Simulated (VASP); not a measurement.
Input of a VASP 6.6.1 run:

Contents of run.py:

```python
from ase.calculators.vasp import Vasp
from ase.dft.bandgap import bandgap
from ase.io import read

atoms = read('CsI.xyz')
calc = Vasp(
    directory='calc',
    xc='pbesol',
    pp='PBE',
    setups='gw',
    prec='Accurate',
    encut=550,
    ediff=1e-06,
    ismear=0,
    sigma=0.05,
    lreal=False,
    lasph=True,
    nelm=100,
    algo='Fast',
    isif=2,
    lwave=False,
    lcharg=False,
    kpts=[6, 6, 6],
    gamma=True,
    nbands=15,
)
atoms.calc = calc

print('energy (eV):', atoms.get_potential_energy())
print('free energy (eV):', atoms.get_potential_energy(force_consistent=True))
print('forces (eV/A):')
print(atoms.get_forces())
print('stress (eV/A^3, Voigt):', atoms.get_stress())
print('Fermi level (eV):', calc.get_fermi_level())
gap, top, bottom = bandgap(calc)
print('band gap (eV):', gap, 'from (spin, k, band)', top, 'to', bottom)
```

The input CsI.xyz:

```xyz
2
Lattice="0.0000000000 3.9050812520 3.9050812520 3.9050812520 0.0000000000 3.9050812520 3.9050812520 3.9050812520 0.0000000000" Properties=species:S:1:pos:R:3 pbc="T T T"
Cs     0.0000000000      0.0000000000      0.0000000000
I      3.9050812520      3.9050812520      3.9050812520
```

Potentials or basis: VASP PAW PBE potentials, release 64 (Cs_sv_GW, I_GW).

Run with:

```bash
$ python run.py
```

(1) Estimate the band gap on the k mesh.

(2) Estimate the pressure.

Answers

(1) 3.78 eV, direct.

(2) -0.6 GPa.

Caveat: the PAW data sets were made with another functional, which shifts forces and pressure a little; spin-orbit coupling is left out, which moves the levels of the heavy elements.

The PBEsol single point behind this (2 atoms in its input) took 54 s of wall time on one MPI rank of Intel Xeon Platinum 8488C (Sapphire Rapids). The host was shared, so the time is rough.
